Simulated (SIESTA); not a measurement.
# AlAs (F-43m) in SIESTA: settings compared, part 2 of 2

SIESTA 5.4.2.

## (4) Band structure, vdW-DF-cx

File AlAs.fdf:

```
SystemName                      AlAs
SystemLabel                     AlAs
NumberOfSpecies                 2
NumberOfAtoms                   2
%block ChemicalSpeciesLabel
  1  33 As
  2  13 Al
%endblock ChemicalSpeciesLabel

LatticeConstant                 1.0 Ang
%block LatticeVectors
     0.0000000000     2.8304000000     2.8304000000
     2.8304000000     0.0000000000     2.8304000000
     2.8304000000     2.8304000000     0.0000000000
%endblock LatticeVectors
AtomicCoordinatesFormat         Fractional
%block AtomicCoordinatesAndAtomicSpecies
     0.7500000000     0.7500000000     0.7500000000  1  As
     0.0000000000     0.0000000000     0.0000000000  2  Al
%endblock AtomicCoordinatesAndAtomicSpecies

%block kgrid.MonkhorstPack
    8   0   0  0.0
    0   8   0  0.0
    0   0   8  0.0
%endblock kgrid.MonkhorstPack
XC.Functional                   VDW
XC.Authors                      BH
PAO.BasisSize                   DZP
PAO.EnergyShift                 0.003 Ry
Mesh.Cutoff                     500 Ry
OccupationFunction              FD
ElectronicTemperature           0.05 eV
MaxSCFIterations                120
SCF.MustConverge                false
SCF.Mixer.Method                Pulay
SCF.Mixer.Weight                0.25
SCF.Mixer.History               8
SCF.DM.Tolerance                5.0e-05
SCF.H.Tolerance                 1.0e-03 eV
WriteForces                     true
Charge.Mulliken                 end
BandLinesScale                  ReciprocalLatticeVectors
%block BandLines
    1    0.000000   0.000000   0.000000  \Gamma
   12    0.500000   0.000000   0.500000  X
    6    0.500000   0.250000   0.750000  W
    4    0.375000   0.375000   0.750000  K
   13    0.000000   0.000000   0.000000  \Gamma
   11    0.500000   0.500000   0.500000  L
    8    0.625000   0.250000   0.625000  U
    4    0.500000   0.250000   0.750000  W
    9    0.500000   0.500000   0.500000  L
    8    0.375000   0.375000   0.750000  K
    1    0.625000   0.250000   0.625000  U
    4    0.500000   0.000000   0.500000  X
%endblock BandLines
%block PAO.Basis
  As 4
  n=4 0 2
    5.501 0.000
  n=4 1 2
    7.400 0.000
  n=3 2 2
    2.896 0.000
  n=4 2 1
    7.400
  Al 2
  n=3 0 2
    7.039 0.000
  n=3 1 2 P 1
    9.500 0.000
%endblock PAO.Basis
```

Potentials or basis: PseudoDojo 0.4 standard (PBE files), DZP (energy shift 0.003 Ry; two zetas on semicore shells).

On the command line:

```sh
$ siesta AlAs.fdf > AlAs.out 2>&1
```

AlAs.out:

```text
Version         : 5.4.2

[... 6 lines left out ...]
 NOTE: Please see the manual for full details and compatibility measures.

reinit: Reading from file AlAs.fdf

reinit: -----------------------------------------------------------------------
reinit: System Name: AlAs
reinit: -----------------------------------------------------------------------
reinit: System Label: AlAs
reinit: -----------------------------------------------------------------------

initatom: Reading input for the pseudopotentials and atomic orbitals ----------
Species number:   1 Atomic number:   33 Label: As
Species number:   2 Atomic number:   13 Label: Al

Ground state valence configuration (from tables):   4s02  4p03  4d00  4f00
Ground state valence configuration (from tables):   3s02  3p01  3d00  4f00

---- Processing specs for species: As
Reading pseudopotential information in PSML from:
  As.psml
PSML file version: 1.1
Using libxc ids:  101 130
GGA--PBE XC_GGA_X_PBE--XC_GGA_C_PBE pb
Semicore shell(s) with 10 electrons included in the valence for As

---- Processing specs for species: Al
Reading pseudopotential information in PSML from:
  Al.psml
[... 615 lines left out ...]

siesta: Cell volume =         45.349598 Ang**3

siesta: Pressure (static):
siesta:                Solid            Molecule  Units
siesta:           0.00015673          0.00015664  Ry/Bohr**3
siesta:           0.01438988          0.01438214  eV/Ang**3
siesta:          23.05513167         23.04273372  kBar

Basis Enthalpy Calculation:
    Basis Pressure for species 1(As) :      0.2000000 GPa
    Basis Pressure for species 2(Al) :      0.2000000 GPa

    Orbital volume contribution        =           2.812760 eV
    (Free)E + p_basis*V_orbitals       =       -2945.861507 eV
    (Free)Eharris+ p_basis*V_orbitals  =       -2945.861507 eV

mulliken: Atomic and Orbital Populations:

Species: As
Atom  Qatom  Qorb
               4s      4s      4py     4pz     4px     4py     4pz     4px
               3dxy    3dyz    3dz2    3dxz    3dx2-y2 3dxy    3dyz    3dz2
               3dxz    3dx2-y2 4dxy    4dyz    4dz2    4dxz    4dx2-y2
   1 14.801   1.567   0.108   0.286   0.286   0.286   0.676   0.676   0.676
              2.002   2.002   2.003   2.002   2.003   0.001   0.001   0.001

              0.001   0.001   0.047   0.047   0.040   0.047   0.040

Species: Al
Atom  Qatom  Qorb
               3s      3s      3py     3pz     3px     3py     3pz     3px
               3Pdxy   3Pdyz   3Pdz2   3Pdxz   3Pdx2-y2
   2  3.199   0.667   0.295  -0.008  -0.008  -0.008   0.512   0.512   0.512
              0.159   0.159   0.124   0.159   0.124

mulliken: Qtot =       18.000

Mulliken Atomic Populations:
Atom #   charge [q] valence [e]  Species
     1     0.199108   14.800892  As
     2    -0.199108    3.199108  Al
 Total    -0.000000

Job completed
```

Results:

```yaml
Free_energy: -2948.6743 eV
Pressure: 2.3 GPa
Band_gap_on_the_k_mesh: 1.55 eV, indirect (least direct gap 2.29 eV)
Band_gap_along_the_path: 1.55 eV, indirect (least direct gap 2.29 eV)
```

Levels at the corners of the path, in eV from the valence-band top:
| point | band 7 | band 8 | band 9 | band 10 | band 11 | band 12 |
| --- | --- | --- | --- | --- | --- | --- |
| Γ | 0.00 | 0.00 | 0.00 | 2.29 | 4.49 | 4.49 |
| X | -5.41 | -2.17 | -2.17 | 1.55 | 2.49 | 10.54 |
| W | -5.05 | -3.18 | -2.82 | 4.45 | 5.88 | 5.90 |
| K | -5.15 | -3.41 | -1.80 | 2.37 | 5.18 | 8.49 |
| Γ | 0.00 | 0.00 | 0.00 | 2.29 | 4.49 | 4.49 |
| L | -5.57 | -0.82 | -0.82 | 2.27 | 4.89 | 4.89 |
| U | -5.15 | -3.41 | -1.80 | 2.37 | 5.18 | 8.49 |
| W | -5.05 | -3.18 | -2.82 | 4.45 | 5.88 | 5.90 |
| L | -5.57 | -0.82 | -0.82 | 2.27 | 4.89 | 4.89 |
| K | -5.15 | -3.41 | -1.80 | 2.37 | 5.18 | 8.49 |
| U | -5.15 | -3.41 | -1.80 | 2.37 | 5.18 | 8.49 |
| X | -5.41 | -2.17 | -2.17 | 1.55 | 2.49 | 10.54 |

Caveat: the potentials were made for another functional, which shifts forces and pressure; the basis of atomic orbitals isn't converged, which shifts pressures, moduli and gaps.

## (5) Wannier functions, PBE

File AlAs.fdf:

```
SystemName                      AlAs
SystemLabel                     AlAs
NumberOfSpecies                 2
NumberOfAtoms                   2
%block ChemicalSpeciesLabel
  1  33 As
  2  13 Al
%endblock ChemicalSpeciesLabel

LatticeConstant                 1.0 Ang
%block LatticeVectors
     0.0000000000     2.8304000000     2.8304000000
     2.8304000000     0.0000000000     2.8304000000
     2.8304000000     2.8304000000     0.0000000000
%endblock LatticeVectors
AtomicCoordinatesFormat         Fractional
%block AtomicCoordinatesAndAtomicSpecies
     0.7500000000     0.7500000000     0.7500000000  1  As
     0.0000000000     0.0000000000     0.0000000000  2  Al
%endblock AtomicCoordinatesAndAtomicSpecies

%block kgrid.MonkhorstPack
    6   0   0  0.0
    0   6   0  0.0
    0   0   6  0.0
%endblock kgrid.MonkhorstPack
XC.Functional                   GGA
XC.Authors                      PBE
PAO.BasisSize                   TZP
PAO.EnergyShift                 0.003 Ry
Mesh.Cutoff                     500 Ry
OccupationFunction              FD
ElectronicTemperature           0.05 eV
MaxSCFIterations                120
SCF.MustConverge                false
SCF.Mixer.Method                Pulay
SCF.Mixer.Weight                0.25
SCF.Mixer.History               8
SCF.DM.Tolerance                5.0e-05
SCF.H.Tolerance                 1.0e-03 eV
WriteForces                     true
Charge.Mulliken                 end
Siesta2Wannier90.WriteMmn       true
Siesta2Wannier90.WriteAmn       true
Siesta2Wannier90.WriteEig       true
Siesta2Wannier90.NumberOfBands  9
%block PAO.Basis
  As 4
  n=4 0 3
    5.512 0.000 0.000
  n=4 1 3
    7.356 0.000 0.000
  n=3 2 2
    2.890 0.000
  n=4 2 1
    7.356
%endblock PAO.Basis
```

File AlAs.win:

```
num_wann = 4
num_bands = 4
exclude_bands = 1-5
num_iter = 2000
num_cg_steps = 50
precond = true
conv_tol = 1.0e-7
conv_window = 5
num_print_cycles = 50
guiding_centres = true

begin unit_cell_cart
ang
   0.0000000000     2.8304000000     2.8304000000
   2.8304000000     0.0000000000     2.8304000000
   2.8304000000     2.8304000000     0.0000000000
end unit_cell_cart

begin atoms_frac
As    0.7500000000     0.7500000000     0.7500000000
Al    0.0000000000     0.0000000000     0.0000000000
end atoms_frac

begin projections
f=0.87500,0.87500,0.87500:s
f=0.87500,0.37500,0.87500:s
f=0.37500,0.87500,0.87500:s
f=0.87500,0.87500,0.37500:s
end projections

mp_grid = 5 5 5
begin kpoints
   0.0000000000     0.0000000000     0.0000000000
   0.0000000000     0.0000000000     0.2000000000
   0.0000000000     0.0000000000     0.4000000000
   0.0000000000     0.0000000000     0.6000000000
   0.0000000000     0.0000000000     0.8000000000
   0.0000000000     0.2000000000     0.0000000000
[... 117 lines left out ...]
   0.8000000000     0.8000000000     0.6000000000
   0.8000000000     0.8000000000     0.8000000000
end kpoints
```

Potentials or basis: PseudoDojo 0.4 standard (PBE files), TZP (energy shift 0.003 Ry; two zetas on semicore shells).

On the command line:

```sh
$ wannier90.x -pp AlAs
$ siesta < AlAs.fdf > AlAs.out 2>&1
$ wannier90.x AlAs
```

AlAs.out:

```text
Version         : 5.4.2

[... 6 lines left out ...]
 NOTE: Please see the manual for full details and compatibility measures.

reinit: Reading from standard input
reinit: Dumping input in INPUT_TMP.37722
************************** Dump of input data file ****************************
SystemName                      AlAs
SystemLabel                     AlAs
NumberOfSpecies                 2
NumberOfAtoms                   2
%block ChemicalSpeciesLabel
  1  33 As
  2  13 Al
%endblock ChemicalSpeciesLabel
LatticeConstant                 1.0 Ang
%block LatticeVectors
     0.0000000000     2.8304000000     2.8304000000
     2.8304000000     0.0000000000     2.8304000000
     2.8304000000     2.8304000000     0.0000000000
%endblock LatticeVectors
AtomicCoordinatesFormat         Fractional
%block AtomicCoordinatesAndAtomicSpecies
     0.7500000000     0.7500000000     0.7500000000  1  As
     0.0000000000     0.0000000000     0.0000000000  2  Al
%endblock AtomicCoordinatesAndAtomicSpecies
%block kgrid.MonkhorstPack
    6   0   0  0.0
    0   6   0  0.0
    0   0   6  0.0
%endblock kgrid.MonkhorstPack
[... 756 lines left out ...]
read_nnkp: Reading data about k-point neighbours
read_nnkp: Reading data about excluded bands

noccbands: Total number of electrons    18
noccbands: Number of occupied bands     9
number_bands_wannier: Number of bands for wannierization
number_bands_wannier: before excluding bands             =     9    0

Number of bands for wannierization after excluding bands:    4    0
Bands to be wannierized:
    6    7    8    9

switch_local_projection: Populating the relevant matrices for
switch_local_projection: the post-processing interface with Wannier 90

compute_pw_matrix: Computing the matrix elements of a plane wave

mmn: Overlap matrices between periodic part of wavefunctions
mmn: written in AlAs.mmn file
Registered Wannier projectors for manifold 1:
    83 trial_orbital: center =    9.360   9.360   9.360 Bohr
 zaxis  =    0.000   0.000   1.000
 xaxis  =    1.000   0.000   0.000
 yaxis  =    0.000   1.000   0.000
 zovera =    1.890 Bohr**-1
 r      =     1
 mr     =     1
 l      =     0
 rcut   =    3.669 Bohr
 lmax   =     0
 basis? =     F
 orbital=     0
 gindex =     0
    84 trial_orbital: center =    6.686   9.360   6.686 Bohr
 zaxis  =    0.000   0.000   1.000
 xaxis  =    1.000   0.000   0.000
 yaxis  =    0.000   1.000   0.000
[... 21 lines left out ...]
 gindex =     0
    86 trial_orbital: center =    6.686   6.686   9.360 Bohr
 zaxis  =    0.000   0.000   1.000
 xaxis  =    1.000   0.000   0.000
 yaxis  =    0.000   1.000   0.000
 zovera =    1.890 Bohr**-1
 r      =     1
 mr     =     1
 l      =     0
 rcut   =    3.669 Bohr
 lmax   =     0
 basis? =     F
 orbital=     0
 gindex =     0

amn: Overlap matrices between trial projection functions and wavefunctions
amn: written in AlAs.amn file

eig: Eigenvalues of the Hamiltonian
eig: written in AlAs.eigW file

siesta2wannier90: All the information dumped in the corresponding files
siesta2wannier90: End of the interface between Siesta and Wannier90

Job completed
```

AlAs.wout:

```text
---
                                    SYSTEM
                                    ------

                              Lattice Vectors (Ang)
                    a_1     0.000000   2.830400   2.830400
                    a_2     2.830400   0.000000   2.830400
                    a_3     2.830400   2.830400   0.000000
[... 174 lines left out ...]
  WF centre and spread    4  (  3.755589,  3.755589,  4.735598 )     1.79555865
  Sum of centres and spreads ( 16.982375, 16.982375, 16.982375 )     7.18213625

         Spreads (Ang^2)       Omega I      =     6.477315361
        ================       Omega D      =     0.002719829
                               Omega OD     =     0.702101060
    Final Spread (Ang^2)       Omega Total  =     7.182136250
 ------------------------------------------------------------------------------

 Writing checkpoint file AlAs.chk... done
```

What came out:

| Property | Result |
| --- | --- |
| Free energy | -2949.8234 eV |
| Pressure | 3.3 GPa |
| Band gap on the k mesh | 1.56 eV, indirect (least direct gap 2.22 eV) |
| Total Wannier spread | 7.18 Å² over 4 functions |

Wannier centres (Å) and spreads (Å²):
```csv
function,x,y,z,spread
1,4.736,4.736,4.736,1.795
2,3.756,4.736,3.756,1.796
3,4.736,3.756,3.756,1.796
4,3.756,3.756,4.736,1.796
```

Caveat: the basis of atomic orbitals isn't converged, which shifts pressures, moduli and gaps. A k mesh can miss the band edges.

## (6) The reference run

An earlier run on the cell as given: functional PBEsol; potentials or basis PseudoDojo 0.4 standard (PBEsol files); basis DZP (energy shift 0.003 Ry; two zetas on semicore shells); grid cutoff 500 Ry; energy shift 0.003 Ry; k mesh 8 × 8 × 8; occupations fermi-dirac, width 0.05 eV; no spin polarisation.

- Pressure: 1.4 GPa
- Band gap on the k mesh: 1.45 eV, indirect (least direct gap 2.22 eV)
- Hirshfeld charges: As -0.14; Al +0.14 e
- Voronoi charges: As -0.19; Al +0.19 e

## (7) The runs side by side

```csv
task,level,potentials or basis,k mesh,wannier functions,bands left out below,wannier mesh,gap on the mesh (eV),pressure (GPa)
band structure,AM05,"PseudoDojo 0.4 standard (PBEsol files), DZP (energy shift 0.003 Ry; two zetas on semicore shells)",8 × 8 × 8,-,-,-,1.53,1.4
band structure,BLYP,"PseudoDojo 0.4 standard (PBE files), DZP (energy shift 0.003 Ry; two zetas on semicore shells)",8 × 8 × 8,-,-,-,1.88,6.0
band structure,vdW-DF-cx,"PseudoDojo 0.4 standard (PBE files), DZP (energy shift 0.003 Ry; two zetas on semicore shells)",8 × 8 × 8,-,-,-,1.55,2.3
Wannier functions,PBE,"PseudoDojo 0.4 standard (PBE files), TZP (energy shift 0.003 Ry; two zetas on semicore shells)",6 × 6 × 6,4,5,5 × 5 × 5,1.56,3.3
single point,PBEsol,"PseudoDojo 0.4 standard (PBEsol files), DZP (energy shift 0.003 Ry; two zetas on semicore shells)",8 × 8 × 8,-,-,-,1.45,1.4
```

Alike in all rows: no spin polarisation; cell as given; smearing fermi-dirac 0.05 eV; grid cutoff 500 Ry; energy shift 0.003 Ry.

Caveats: the basis of atomic orbitals isn't converged, which shifts pressures, moduli and gaps; the potentials were made for another functional, which shifts forces and pressure (some runs).

Absolute energies hang on the potentials; compare differences alone.
